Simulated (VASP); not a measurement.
# CdO (P6_3mc) in VASP: further runs

The runs below take CdO through core levels, phonons, elastic constants, with PBE.

All numbers are computed with VASP 6.6.1; they aren't measurements. Logs are shortened: lines on timing, memory, paths and dates and some standing lists are left out, and cuts for length are marked.

### Step 1. Starting point

The structure is hexagonal, space group P6_3mc (No. 186). Conventional cell: a = 3.644 Å, b = 3.644 Å, c = 5.728 Å, α = 90.00°, β = 90.00°, γ = 120.00°. Cd (site symmetry 3m) is surrounded by 4 O at 2.20 to 2.22 Å. O (site symmetry 3m) has 4 Cd at 2.20 to 2.22 Å as nearest neighbours.

Measurements of this composition are mostly on another form, of space group No. 225.

### Step 2. Core levels, PBE

File INCAR:

```
  PREC = Accurate
  ENCUT = 520
  EDIFF = 1E-6
  ISMEAR = 0
  SIGMA = 0.02
  LREAL = False
  LASPH = True
  NELM = 100
  ALGO = Fast
  ISIF = 2
  LWAVE = False
  LCHARG = False
  GGA = PE
  ICORELEVEL = 1
```

File KPOINTS:

```
regular mesh
0
Gamma
  8 8 5
```

File POSCAR:

```
CdO
1.0
    3.6438946123      0.0000000000      0.0000000000
   -1.8219473062      3.1557053030      0.0000000000
    0.0000000000      0.0000000000      5.7284941100
Cd O
2 2
Direct
    0.3333333333      0.6666666667      0.9986615200
    0.6666666667      0.3333333333      0.4986615200
    0.3333333333      0.6666666667      0.3862384800
    0.6666666667      0.3333333333      0.8862384800
```

Potentials or basis: VASP PAW PBE potentials, release 64 (Cd, O).

Launch:

```
$ cat potpaw_PBE.64/Cd/POTCAR potpaw_PBE.64/O/POTCAR > POTCAR
$ mpirun -np 1 vasp_std > vasp.out
```

OUTCAR:

```text
PREC = Accurate
   ENCUT = 520
   EDIFF = 1E-6
   ISMEAR = 0
   LREAL = False
   LASPH = True
   NELM = 100
   ISIF = 2
   GGA = PE

 ion  position               nearest neighbor table
   1  0.333  0.667  0.999-   4 2.20   4 2.20   4 2.20   3 2.22   2 3.55   2 3.55   2 3.55   2 3.55
                             2 3.55   2 3.55
   2  0.667  0.333  0.499-   3 2.20   3 2.20   3 2.20   4 2.22   1 3.55   1 3.55   1 3.55   1 3.55
                             1 3.55   1 3.55
   3  0.333  0.667  0.386-   2 2.20   2 2.20   2 2.20   1 2.22
   4  0.667  0.333  0.886-   1 2.20   1 2.20   1 2.20   2 2.22

  LATTYP: Found a hexagonal cell.
 ALAT       =     3.6438946123
 C/A-ratio  =     1.5720800735

  Lattice vectors:

 A1 = (   3.6438946123,   0.0000000000,   0.0000000000)
 A2 = (  -1.8219473062,   3.1557053030,   0.0000000000)
 A3 = (   0.0000000000,   0.0000000000,   5.7284941100)

Analysis of symmetry for initial positions (statically):
=====================================================================
 Subroutine PRICEL returns:
 Original cell was already a primitive cell.

 Routine SETGRP: Setting up the symmetry group for a
 hexagonal supercell.

 Subroutine GETGRP returns: Found 12 space group operations
 (whereof  6 operations were pure point group operations)
 out of a pool of 24 trial point group operations.

The static configuration has the point symmetry C_3v.
 The point group associated with its full space group is C_6v.

Analysis of symmetry for dynamics (positions and initial velocities):
=====================================================================
 Subroutine PRICEL returns:
 Original cell was already a primitive cell.

 Routine SETGRP: Setting up the symmetry group for a
 hexagonal supercell.

 Subroutine GETGRP returns: Found 12 space group operations
 (whereof  6 operations were pure point group operations)
 out of a pool of 24 trial point group operations.

The dynamic configuration has the point symmetry C_3v.
 The point group associated with its full space group is C_6v.

 Subroutine INISYM returns: Found 12 space group operations
 (whereof  6 operations are pure point group operations),
 and found     1 'primitive' translations

----------------------------------------------------------------------------------------

                                     Primitive cell

  volume of cell :      65.8723

  direct lattice vectors                    reciprocal lattice vectors
     3.643894612  0.000000000  0.000000000     0.274431647  0.158443185  0.000000000
[... 106 lines left out ...]
   EFERMI_NEDOS =   21; number of points for ismear=-14 and -15
   IALGO  =     68    algorithm
   IMIX   =      4    mixing-type and parameters
     AMIX     =   0.40;   BMIX     =  1.00
     AMIX_MAG =   1.60;   BMIX_MAG =  1.00
  volume/ion in A,a.u.               =      16.47       111.13
  Fermi-wavevector in a.u.,A,eV,Ry     =   1.338468  2.529338 24.374802  1.791497
  Thomas-Fermi vector in A             =   2.466936
   LORBIT       =      0    0 simple, 1 ext, 2 COOP (PROOUT), +10 PAW based schemes
   GGA     = PE    functional components
   LHFCALC =     F    Hartree Fock is set to
   AEXX    =    0.0000 exact exchange contribution
   IVDW    =     0    specifies the selected vdW correction
   LEPSILON=     F    determine dielectric tensor
   LRPA    =     F    only Hartree local field effects (RPA)
 non-spin polarized calculation
 RMM-DIIS sequential band-by-band and
 Gauss-broadening in eV      SIGMA  =   0.02
  energy-cutoff  :      520.00
  volume of cell :       65.87
 maximum number of plane-waves:      1791
 NGX is ok and might be reduce to    28
   NGX = 13   NGY = 13   NGZ = 21

 number of electron      36.0000006 magnetization

 Free energy of the ion-electron system (eV)
  ---------------------------------------------------
  ext. energy  EPLUGINS =         0.00000000
  ---------------------------------------------------
  free energy    TOTEN  =       -15.40692077 eV

  energy without entropy =      -15.40685022  energy(sigma->0) =      -15.40688549

 the core state eigenenergies are
   1-  1s -26513.2754  2s  -3930.4342  2p  -3525.6847  3s   -727.4220  3p   -594.7105
       3d   -387.1475  4s    -99.8233  4p    -60.9178
   2-  1s -26513.2754  2s  -3930.4342  2p  -3525.6847  3s   -727.4220  3p   -594.7105
       3d   -387.1475  4s    -99.8233  4p    -60.9178
   3-  1s   -504.2314
   4-  1s   -504.2314

 E-fermi :   0.3322     XC(G=0): -10.1082

 val. band max:        0.3322032446   @ k =   0.0000   0.0000   0.0000
 cond. band min:       1.1044630885   @ k =   0.0000   0.0000   0.2000
 fundamental gap:      0.7722598439
 Fermi energy:         0.3322037133

 k-point     1 :       0.0000    0.0000    0.0000
  band No.  band energies     occupation
      1     -16.4988      2.00000
      2     -16.2141      2.00000
      3      -6.6458      2.00000
      4      -6.6458      2.00000
      5      -6.5595      2.00000
      6      -6.4870      2.00000
[... 267 lines left out ...]
 k-point    12 :       0.1250   -0.0000    0.2000
  band No.  band energies     occupation
      1     -16.4356      2.00000
      2     -16.2226      2.00000
      3      -6.6285      2.00000
      4      -6.5875      2.00000
      5      -6.5077      2.00000
      6      -6.4657      2.00000
      7      -6.4423      2.00000
      8      -5.9023      2.00000

------------------------ aborting loop because EDIFF is reached ----------------------------------------

  FORCE on cell =-STRESS in cart. coord.  units (eV):
  Direction    XX          YY          ZZ          XY          YZ          ZX
  --------------------------------------------------------------------------------------
  -------------------------------------------------------------------------------------
  Total        1.5656069      1.5656069      1.5070486     -0.0000000     -0.0000000      0.0000000
  in kB       38.0794423     38.0794423     36.6551614     -0.0000000     -0.0000000      0.0000000
  external PRESSURE =      37.6046820 kB  Pullay stress =       0.0000000 kB

 VOLUME and BASIS-vectors are now :
 -----------------------------------------------------------------------------
  energy-cutoff  :      520.00
  volume of cell :       65.87
      direct lattice vectors                 reciprocal lattice vectors
     3.643894612  0.000000000  0.000000000     0.274431647  0.158443185  0.000000000
    -1.821947306  3.155705303  0.000000000     0.000000000  0.316886371  0.000000000
     0.000000000  0.000000000  5.728494110     0.000000000  0.000000000  0.174565947

 POSITION                                       TOTAL-FORCE (eV/Angst)
 -----------------------------------------------------------------------------------
     -0.00000      2.10380      5.72083         0.000000     -0.000000     -0.010192
      1.82195      1.05190      2.85658        -0.000000      0.000000     -0.010192
     -0.00000      2.10380      2.21256         0.000000     -0.000000      0.010192
      1.82195      1.05190      5.07681        -0.000000      0.000000      0.010192
 -----------------------------------------------------------------------------------
    total drift:                               -0.000000      0.000000     -0.000661

  FREE ENERGIE OF THE ION-ELECTRON SYSTEM (eV)
  ---------------------------------------------------
  free  energy   TOTEN  =       -15.4069207656 eV

  energy  without entropy=      -15.4068502203  energy(sigma->0) =      -15.40688549
```

It took 20 s on 1 thread of Intel Xeon 6975P-C (Granite Rapids), shared host; peak memory 0.2 GiB.

Results:

* Free energy: -15.4069 eV
* Pressure: 3.8 GPa
* Largest force: 0.010 eV/Å
* Band gap on the k mesh: none (metal or under the smearing width)

Forces on the atoms (eV/Å):
```
Cd   0.000  0.000 -0.010
Cd   0.000  0.000 -0.010
O    0.000  0.000  0.010
O    0.000  0.000  0.010
```

Stress tensor (GPa, compression positive):
```
3.81 0.00 0.00
0.00 3.81 0.00
0.00 0.00 3.67
```

Core levels (eV, on the scale of the bands):
| atom | levels |
| --- | --- |
| 1 Cd | 1s -26513.3, 2s -3930.4, 2p -3525.7, 3s -727.4, 3p -594.7, 3d -387.1, 4s -99.8, 4p -60.9 |
| 2 Cd | 1s -26513.3, 2s -3930.4, 2p -3525.7, 3s -727.4, 3p -594.7, 3d -387.1, 4s -99.8, 4p -60.9 |
| 3 O | 1s -504.2 |
| 4 O | 1s -504.2 |

(Part 1 of 3 ends here.)
